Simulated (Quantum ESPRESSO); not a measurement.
# TiO (P-6m2) in Quantum ESPRESSO: reference runs, part 2 of 2

Quantum ESPRESSO 7.5. The steps go on from the part before.

## 3. Single point, PBEsol (atoms moved at random, drawn with an rms of 0.05 Å)

Contents of pw.in:

```
&CONTROL
  calculation = 'scf'
  prefix = 'pwscf'
  outdir = './tmp'
  pseudo_dir = './pseudo'
  tprnfor = .true.
  tstress = .true.
  disk_io = 'nowf'
/
&SYSTEM
  ibrav = 0
  nat = 2
  ntyp = 2
  ecutwfc = 45
  ecutrho = 360
  nbnd = 15
  occupations = 'smearing'
  smearing = 'fd'
  degauss = 0.00367493
/
&ELECTRONS
  conv_thr = 4d-10
  electron_maxstep = 120
  mixing_beta = 0.5
/
ATOMIC_SPECIES
Ti    47.8670 ti_pbesol_v1.4.uspp.F.UPF
O     15.9990 o_pbesol_v1.2.uspp.F.UPF
CELL_PARAMETERS angstrom
   3.0310000000    0.0000000000    0.0000000000
  -1.5155000000    2.6249229989    0.0000000000
   0.0000000000    0.0000000000    3.2377000000
ATOMIC_POSITIONS crystal
Ti     0.6707080000    0.3531750000   -0.0076250000
O      0.0021350000   -0.0039480000    0.4996580000
K_POINTS automatic
10 10 8 0 0 0
```

Potentials or basis: GBRV 1.5 PBEsol.

The run is started by

```
$ OMP_NUM_THREADS=1 mpirun -n 2 pw.x -nk 2 -in pw.in > pw.out
```

pw.out:

```text
This program is part of the open-source Quantum ESPRESSO suite
     for quantum simulation of materials; please cite
[... 10 lines left out ...]
     --------------------
     sticks:   dense  smooth     PW     G-vecs:    dense   smooth      PW
     Sum         817     421    121                20065     7071    1251

     Using Slab Decomposition

     bravais-lattice index     =            0
     lattice parameter (alat)  =       5.7278  a.u.
     unit-cell volume          =     173.8344 (a.u.)^3
     number of atoms/cell      =            2
     number of atomic types    =            2
     number of electrons       =        18.00
     number of Kohn-Sham states=           15
     kinetic-energy cutoff     =      45.0000  Ry
     charge density cutoff     =     360.0000  Ry
     scf convergence threshold =      4.0E-10
     mixing beta               =       0.5000
     number of iterations used =            8  plain     mixing
     Exchange-correlation= SLA  PW   PSX  PSC
                           (   1   4  10   8   0   0   0)

     celldm(1)=   5.727760  celldm(2)=   0.000000  celldm(3)=   0.000000
     celldm(4)=   0.000000  celldm(5)=   0.000000  celldm(6)=   0.000000

     crystal axes: (cart. coord. in units of alat)
               a(1) = (   1.000000   0.000000   0.000000 )
               a(2) = (  -0.500000   0.866025   0.000000 )
               a(3) = (   0.000000   0.000000   1.068195 )

     reciprocal axes: (cart. coord. in units 2 pi/alat)
               b(1) = (  1.000000  0.577350 -0.000000 )
               b(2) = (  0.000000  1.154701  0.000000 )
               b(3) = (  0.000000 -0.000000  0.936158 )

     PseudoPot. # 1 for Ti read from file:
     ti_pbesol_v1.4.uspp.F.UPF
     Pseudo is Ultrasoft + core correction, Zval = 12.0
     Generated by new atomic code, or converted to UPF format
     Using radial grid of  851 points,  6 beta functions with:
                l(1) =   0
                l(2) =   0
                l(3) =   1
                l(4) =   1
                l(5) =   2
                l(6) =   2
     Q(r) pseudized with  6 coefficients,  rinner =    1.000   1.000   1.000
                                                       1.000   1.000

     PseudoPot. # 2 for O  read from file:
     o_pbesol_v1.2.uspp.F.UPF
     Pseudo is Ultrasoft + core correction, Zval =  6.0
     Generated by new atomic code, or converted to UPF format
     Using radial grid of  737 points,  5 beta functions with:
                l(1) =   0
                l(2) =   0
                l(3) =   1
                l(4) =   1
                l(5) =   2
     Q(r) pseudized with  8 coefficients,  rinner =    0.900   0.900   0.900
                                                       0.900   0.900

     atomic species   valence    mass     pseudopotential
     Ti               12.00    47.86700     Ti( 1.00)
     O                 6.00    15.99900     O ( 1.00)

     No symmetry found

   Cartesian axes

     site n.     atom                  positions (alat units)
         1        Ti     tau(   1) = (   0.4941205   0.3058585  -0.0081450  )
         2        O      tau(   2) = (   0.0041090  -0.0034191   0.5337323  )

     number of k points=   404  Fermi-Dirac smearing, width (Ry)=  0.0037

     Number of k-points >= 100: set verbosity='high' to print them.

     Dense  grid:    20065 G-vectors     FFT dimensions: (  36,  36,  40)

     Smooth grid:     7071 G-vectors     FFT dimensions: (  25,  25,  27)

     Check: negative core charge=   -0.000013

     Initial potential from superposition of free atoms

     starting charge      17.0000, renormalised to      18.0000

     negative rho (up, down):  1.271E-03 0.000E+00
     Starting wfcs are   14 randomized atomic wfcs +    1 random wfcs

     Self-consistent Calculation

     iteration #  1     ecut=    45.00 Ry     beta= 0.50
     Davidson diagonalization with overlap
     ethr =  1.00E-02,  avg # of iterations =  3.9

     negative rho (up, down):  1.260E-03 0.000E+00

     total energy              =    -151.46199917 Ry
     estimated scf accuracy    <       0.22954656 Ry

     iteration #  2     ecut=    45.00 Ry     beta= 0.50
     Davidson diagonalization with overlap
     ethr =  1.28E-03,  avg # of iterations =  2.0

     negative rho (up, down):  9.044E-04 0.000E+00

     total energy              =    -151.49908382 Ry
     estimated scf accuracy    <       0.05801065 Ry

     iteration #  3     ecut=    45.00 Ry     beta= 0.50
     Davidson diagonalization with overlap
     ethr =  3.22E-04,  avg # of iterations =  2.0

     negative rho (up, down):  8.170E-04 0.000E+00

     total energy              =    -151.51483075 Ry
     estimated scf accuracy    <       0.04203613 Ry

     iteration #  4     ecut=    45.00 Ry     beta= 0.50
     Davidson diagonalization with overlap
     ethr =  2.34E-04,  avg # of iterations =  1.0
[... 28 lines left out ...]
     negative rho (up, down):  5.686E-04 0.000E+00

     total energy              =    -151.52018197 Ry
     estimated scf accuracy    <       0.00000006 Ry

     iteration #  8     ecut=    45.00 Ry     beta= 0.50
     Davidson diagonalization with overlap
     ethr =  3.40E-10,  avg # of iterations =  2.0

     negative rho (up, down):  5.687E-04 0.000E+00

     total energy              =    -151.52018199 Ry
     estimated scf accuracy    <          9.0E-09 Ry

     iteration #  9     ecut=    45.00 Ry     beta= 0.50
     Davidson diagonalization with overlap
     ethr =  5.00E-11,  avg # of iterations =  2.0

     negative rho (up, down):  5.688E-04 0.000E+00

     End of self-consistent calculation

     Number of k-points >= 100: set verbosity='high' to print the bands.

     the Fermi energy is    11.6764 ev

!    total energy              =    -151.52018199 Ry
     estimated scf accuracy    <          2.8E-10 Ry
     smearing contrib. (-TS)   =      -0.00006652 Ry
     internal energy E=F+TS    =    -151.52011546 Ry

     The total energy is F=E-TS. E is the sum of the following terms:
     one-electron contribution =     -46.74484300 Ry
     hartree contribution      =      30.91399108 Ry
     xc contribution           =     -24.86536752 Ry
     ewald contribution        =    -110.82389601 Ry

     convergence has been achieved in   9 iterations

     negative rho (up, down):  5.688E-04 0.000E+00

     Forces acting on atoms (cartesian axes, Ry/au):

     atom    1 type  1   force =     0.00193400   -0.00363673   -0.00056827
     atom    2 type  2   force =    -0.00193400    0.00363673    0.00056827

     Total force =     0.005880     Total SCF correction =     0.000002

     Computing stress (Cartesian axis) and pressure

     negative rho (up, down):  5.688E-04 0.000E+00
          total   stress  (Ry/bohr**3)                   (kbar)     P=     -401.69
  -0.00216214  -0.00006740   0.00000358         -318.06       -9.92        0.53
  -0.00006740  -0.00240335  -0.00000879           -9.92     -353.54       -1.29
   0.00000358  -0.00000879  -0.00362649            0.53       -1.29     -533.47

=------------------------------------------------------------------------------=
   JOB DONE.
=------------------------------------------------------------------------------=
```

Results:

| Item | Value |
| --- | --- |
| Free energy | -2061.5371 eV |
| Pressure | -40.2 GPa |
| Largest force | 0.107 eV/Å |
| Band gap on the k mesh | 0.15 eV, direct |

Forces in eV/Å, atoms in the order of the input:
```
Ti   0.050 -0.094 -0.015
O   -0.050  0.094  0.015
```

Caveat: the cell as given lies far from equilibrium.
